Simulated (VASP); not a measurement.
# SrHfO3 (Pm-3m) in VASP: Born charges and dielectric tensor with LDA

Aim: the Born charges and dielectric tensor of SrHfO3 with LDA.

Everything below comes from runs of VASP 6.6.1. Logs are shortened: lines on timing, memory, paths and dates and some standing lists are left out, and cuts for length are marked.

### 1 Starting point

The structure is cubic, space group Pm-3m (No. 221). Conventional cell: a = 4.060 Å, b = 4.060 Å, c = 4.060 Å, α = 90.00°, β = 90.00°, γ = 90.00°. Sr (site symmetry m-3m) has 12 O at 2.87 Å as nearest neighbours. Hf (site symmetry m-3m) has 6 O at 2.03 Å as nearest neighbours. O (site symmetry 4/mmm) is surrounded by 2 Hf at 2.03 Å.

The cell comes from a database or a generator and needn't be the stable form of this composition.

### 2 Born charges and dielectric tensor, LDA

Input file INCAR:

```
PREC = Accurate
ENCUT = 600
EDIFF = 1E-8
ISMEAR = 0
SIGMA = 0.02
LREAL = False
LASPH = True
NELM = 80
ALGO = Fast
ISIF = 2
LWAVE = False
LCHARG = False
GGA = CA
LEPSILON = True
IBRION = 8
NSW = 1
```

Input file KPOINTS:

```
regular mesh
0
Gamma
  6 6 6
```

Input file POSCAR:

```
SrHfO3
1.0
    4.0599200000      0.0000000000      0.0000000000
    0.0000000000      4.0599200000      0.0000000000
    0.0000000000      0.0000000000      4.0599200000
Sr Hf O
1 1 3
Direct
    0.5000000000      0.5000000000      0.5000000000
    0.0000000000      0.0000000000      0.0000000000
    0.0000000000      0.5000000000      0.0000000000
    0.0000000000      0.0000000000      0.5000000000
    0.5000000000      0.0000000000      0.0000000000
```

Potentials or basis: VASP PAW LDA potentials, release 64 (Sr_sv, Hf_pv, O).

Launch:

```bash
cat potpaw_LDA.64/Sr_sv/POTCAR potpaw_LDA.64/Hf_pv/POTCAR potpaw_LDA.64/O/POTCAR > POTCAR
mpirun -np 1 vasp_std > vasp.out
```

OUTCAR:

```text
PREC = Accurate
   ENCUT = 600
   EDIFF = 1E-8
   ISMEAR = 0
   LREAL = False
   LASPH = True
   NELM = 80
   ISIF = 2
   GGA = CA
   LEPSILON = True
   IBRION = 8
   NSW = 1

 ion  position               nearest neighbor table
   1  0.500  0.500  0.500-   3 2.87   4 2.87   5 2.87   3 2.87   5 2.87   4 2.87   5 2.87   5 2.87
                             3 2.87   4 2.87   3 2.87   4 2.87   2 3.52   2 3.52   2 3.52   2 3.52
   2  0.000  0.000  0.000-   3 2.03   4 2.03   5 2.03   4 2.03   3 2.03   5 2.03   1 3.52   1 3.52
                             1 3.52   1 3.52   1 3.52   1 3.52   1 3.52   1 3.52
   3  0.000  0.500  0.000-   2 2.03   2 2.03   1 2.87   1 2.87   1 2.87   1 2.87
   4  0.000  0.000  0.500-   2 2.03   2 2.03   1 2.87   1 2.87   1 2.87   1 2.87
   5  0.500  0.000  0.000-   2 2.03   2 2.03   1 2.87   1 2.87   1 2.87   1 2.87

  LATTYP: Found a simple cubic cell.
 ALAT       =     4.0599200000

  Lattice vectors:

 A1 = (   4.0599200000,   0.0000000000,   0.0000000000)
 A2 = (   0.0000000000,   4.0599200000,   0.0000000000)
 A3 = (   0.0000000000,   0.0000000000,   4.0599200000)

Analysis of symmetry for initial positions (statically):
=====================================================================
 Subroutine PRICEL returns:
 Original cell was already a primitive cell.

 Routine SETGRP: Setting up the symmetry group for a
 simple cubic supercell.

 Subroutine GETGRP returns: Found 48 space group operations
 (whereof 48 operations were pure point group operations)
 out of a pool of 48 trial point group operations.

The static configuration has the point symmetry O_h .

Analysis of symmetry for dynamics (positions and initial velocities):
=====================================================================
 Subroutine PRICEL returns:
 Original cell was already a primitive cell.

 Routine SETGRP: Setting up the symmetry group for a
 simple cubic supercell.

 Subroutine GETGRP returns: Found 48 space group operations
 (whereof 48 operations were pure point group operations)
 out of a pool of 48 trial point group operations.

The dynamic configuration has the point symmetry O_h .

 Subroutine INISYM returns: Found 48 space group operations
 (whereof 48 operations are pure point group operations),
 and found     1 'primitive' translations

----------------------------------------------------------------------------------------

                                     Primitive cell

  volume of cell :      66.9195

  direct lattice vectors                    reciprocal lattice vectors
     4.059920000  0.000000000  0.000000000     0.246310272  0.000000000  0.000000000
     0.000000000  4.059920000  0.000000000     0.000000000  0.246310272  0.000000000
     0.000000000  0.000000000  4.059920000     0.000000000  0.000000000  0.246310272

  length of vectors
     4.059920000  4.059920000  4.059920000     0.246310272  0.246310272  0.246310272

  position of ions in fractional coordinates (direct lattice)
     0.500000000  0.500000000  0.500000000
     0.000000000  0.000000000  0.000000000
     0.000000000  0.500000000  0.000000000
[... 737 lines left out ...]
    -0.01058  0.00000 -0.00000
     0.00000  0.04058  0.00000
    -0.00000 -0.00000 -0.01058

 MACROSCOPIC STATIC DIELECTRIC TENSOR (including local field effects in DFT)
 ------------------------------------------------------
           4.450940    -0.000000    -0.000000
           0.000000     4.450940    -0.000000
           0.000000     0.000000     4.450940
 ------------------------------------------------------

 PIEZOELECTRIC TENSOR (including local field effects)  for field in x, y, z        (e  Angst)
          XX          YY          ZZ          XY          YZ          ZX
  --------------------------------------------------------------------------------
  x     0.00000     0.00000     0.00000     0.00000     0.00000     0.00000
  y     0.00000     0.00000     0.00000     0.00000     0.00000     0.00000
  z     0.00000     0.00000     0.00000     0.00000     0.00000     0.00000

 PIEZOELECTRIC TENSOR (including local field effects)  for field in x, y, z        (C/m^2)
          XX          YY          ZZ          XY          YZ          ZX
  --------------------------------------------------------------------------------
  x     0.00000     0.00000     0.00000     0.00000     0.00000     0.00000
  y     0.00000     0.00000     0.00000     0.00000     0.00000     0.00000
  z     0.00000     0.00000     0.00000     0.00000     0.00000     0.00000

 BORN EFFECTIVE CHARGES (including local field effects) (in |e|, cummulative output)
 ---------------------------------------------------------------------------------
 ion    1
    1     2.57975     0.00000     0.00000
    2     0.00000     2.57975    -0.00000
    3    -0.00000    -0.00000     2.57975
 ion    2
    1     5.76312     0.00000     0.00000
    2     0.00000     5.76312     0.00000
    3     0.00000     0.00000     5.76312
 ion    3
    1    -1.87840     0.00000    -0.00000
    2     0.00000    -4.58607     0.00000
    3    -0.00000     0.00000    -1.87840
 ion    4
    1    -1.87840    -0.00000     0.00000
    2     0.00000    -1.87840     0.00000
    3    -0.00000    -0.00000    -4.58607
 ion    5
    1    -4.58607     0.00000    -0.00000
    2     0.00000    -1.87840    -0.00000
    3     0.00000    -0.00000    -1.87840

 INTERNAL STRAIN TENSOR FOR ION    5 for displacements in x,y,z  (eV/Angst):
          X           Y           Z          XY          YZ          ZX
  --------------------------------------------------------------------------------
  x     0.00000     0.00000     0.00000     0.00000     0.00000     0.00000
  y     0.00000     0.00000     0.00000     0.00000     0.00000     0.00000
  z     0.00000     0.00000     0.00000     0.00000     0.00000     0.00000

 SECOND DERIVATIVES (NOT SYMMETRIZED)
 ------------------------------------
               1X          1Y          1Z          2X          2Y          2Z          3X          3Y          3Z          4X          4Y          4Z          5X          5Y          5Z
  1X    -1.752095   -0.000000   -0.000000    3.278175    0.000000   -0.000000   -1.325452    0.000000    0.000000   -1.325452    0.000000    0.000000    1.124825    0.000000    0.000000
  1Y    -0.000000   -1.752095   -0.000000    0.000000    3.278175   -0.000000    0.000000    1.124825    0.000000    0.000000   -1.325452    0.000000    0.000000   -1.325452    0.000000
  1Z     0.000000    0.000000   -1.752095   -0.000000    0.000000    3.278175    0.000000   -0.000000   -1.325452   -0.000000   -0.000000    1.124825    0.000000    0.000000   -1.325452
  2X     3.282000    0.000000    0.000000  -14.171377    0.000000   -0.000000   -0.239899   -0.000000   -0.000000   -0.239899   -0.000000   -0.000000   11.369175   -0.000000   -0.000000
  2Y     0.000000    3.282000    0.000000    0.000000  -14.171377    0.000000   -0.000000   11.369175    0.000000   -0.000000   -0.239899    0.000000   -0.000000   -0.239899    0.000000
  2Z     0.000000    0.000000    3.282000   -0.000000   -0.000000  -14.171377    0.000000   -0.000000   -0.239899   -0.000000   -0.000000   11.369175   -0.000000    0.000000   -0.239899
  3X    -1.318432    0.000000    0.000000   -0.239533    0.000000    0.000000   -1.653607    0.000000    0.000000   -0.838402    0.000000    0.000000    4.049974    0.000000    0.000000
  3Y     0.000000    1.133645    0.000000   -0.000000   11.373800   -0.000000    0.000000  -20.611568    0.000000    0.000000    4.052062    0.000000   -0.000000    4.052062   -0.000000
  3Z     0.000000    0.000000   -1.318432    0.000000    0.000000   -0.239533    0.000000    0.000000   -1.653607    0.000000    0.000000    4.049974    0.000000    0.000000   -0.838402
  4X    -1.318432    0.000000    0.000000   -0.239533    0.000000    0.000000   -0.838402    0.000000    0.000000   -1.653607    0.000000    0.000000    4.049974    0.000000    0.000000
  4Y     0.000000   -1.318432    0.000000    0.000000   -0.239533    0.000000    0.000000    4.049974    0.000000    0.000000   -1.653607    0.000000    0.000000   -0.838402    0.000000
  4Z     0.000000    0.000000    1.133645   -0.000000   -0.000000   11.373800    0.000000   -0.000000    4.052062    0.000000    0.000000  -20.611568   -0.000000    0.000000    4.052062
  5X     1.133645    0.000000    0.000000   11.373800   -0.000000    0.000000    4.052062   -0.000000   -0.000000    4.052062    0.000000    0.000000  -20.611568    0.000000    0.000000
  5Y     0.000000   -1.318432    0.000000    0.000000   -0.239533    0.000000    0.000000    4.049974    0.000000    0.000000   -0.838402    0.000000    0.000000   -1.653607    0.000000
  5Z     0.000000    0.000000   -1.318432    0.000000    0.000000   -0.239533    0.000000    0.000000   -0.838402    0.000000    0.000000    4.049974    0.000000    0.000000   -1.653607

 Eigenvectors and eigenvalues of the dynamical matrix
 ----------------------------------------------------

   1 f  =   18.659634 THz   117.241938 2PiTHz  622.418394 cm-1    77.170011 meV
             X         Y         Z           dx          dy          dz
      2.029960  2.029960  2.029960     0.026181    0.007328    0.000000
      0.000000  0.000000  0.000000     0.145506    0.040724   -0.000000
      0.000000  2.029960  0.000000     0.183888   -0.256190    0.000000
      0.000000  0.000000  2.029960     0.183888    0.051467    0.000000
      2.029960  0.000000  0.000000    -0.915352    0.051467    0.000000
[... 105 lines left out ...]
  15 f/i=    1.398093 THz     8.784480 2PiTHz   46.635378 cm-1     5.782047 meV
             X         Y         Z           dx          dy          dz
      2.029960  2.029960  2.029960     0.348004   -0.651400   -0.044053
      0.000000  0.000000  0.000000    -0.085228    0.159531    0.010789
      0.000000  2.029960  0.000000    -0.206616    0.162118    0.026155
      0.000000  0.000000  2.029960    -0.206616    0.386748    0.010964
      2.029960  0.000000  0.000000    -0.086610    0.386748    0.026155

--------------------------------------------------------------------------------------------------------

 MACROSCOPIC STATIC DIELECTRIC TENSOR IONIC CONTRIBUTION
 ------------------------------------------------------
           4.875694    -0.000000    -0.000000
          -0.000000     4.875694    -0.000000
          -0.000000    -0.000000     4.875694
 ------------------------------------------------------

 ELASTIC MODULI CONTR FROM IONIC RELAXATION (kBar)
 Direction    XX          YY          ZZ          XY          YZ          ZX
 --------------------------------------------------------------------------------
 XX           0.0000      0.0000      0.0000      0.0000      0.0000      0.0000
 YY           0.0000      0.0000      0.0000      0.0000      0.0000      0.0000
 ZZ           0.0000      0.0000      0.0000      0.0000      0.0000      0.0000
 XY           0.0000      0.0000      0.0000      0.0000      0.0000      0.0000
 YZ           0.0000      0.0000      0.0000      0.0000      0.0000      0.0000
 ZX           0.0000      0.0000      0.0000      0.0000      0.0000      0.0000
 --------------------------------------------------------------------------------

 PIEZOELECTRIC TENSOR IONIC CONTR  for field in x, y, z        (C/m^2)
          XX          YY          ZZ          XY          YZ          ZX
  --------------------------------------------------------------------------------
  x     0.00000     0.00000     0.00000     0.00000     0.00000     0.00000
  y     0.00000     0.00000     0.00000     0.00000     0.00000     0.00000
  z     0.00000     0.00000     0.00000     0.00000     0.00000     0.00000
```

Run time: 9.7 min. Hardware: 1 thread of Intel Xeon Platinum 8488C (Sapphire Rapids), shared host; peak memory 0.51 GiB.

Results:

- Band gap on the k mesh: 3.65 eV, indirect (least direct gap 3.89 eV)
- Electronic dielectric tensor (diagonal): 4.45
- Born charges (mean of the diagonal): Sr +2.58; Hf +5.76; O -2.78 e
- Highest phonon frequency at Γ, LO-TO splitting left out: 622 cm⁻¹
- Most unstable mode: 47i cm⁻¹

Phonon frequencies in cm⁻¹ (negative: imaginary):
```tsv
q point	frequencies
(0.000, 0.000, 0.000)	-47 -47 -47 1 1 1 118 118 118 186 186 186 622 622 622
```

Electronic dielectric tensor:
```
4.45 0.00 0.00
0.00 4.45 0.00
0.00 0.00 4.45
```

Born effective charge tensors (e):
atom 1, Sr
```
2.58 0.00 0.00
0.00 2.58 0.00
0.00 0.00 2.58
```
atom 2, Hf
```
5.76 0.00 0.00
0.00 5.76 0.00
0.00 0.00 5.76
```
atom 3, O
```
-1.88  0.00  0.00
 0.00 -4.59  0.00
 0.00  0.00 -1.88
```
atom 4, O
```
-1.88  0.00  0.00
 0.00 -1.88  0.00
 0.00  0.00 -4.59
```
atom 5, O
```
-4.59  0.00  0.00
 0.00 -1.88  0.00
 0.00  0.00 -1.88
```

Caveat: some modes are imaginary; spin-orbit coupling is left out, which moves the levels of the heavy elements.
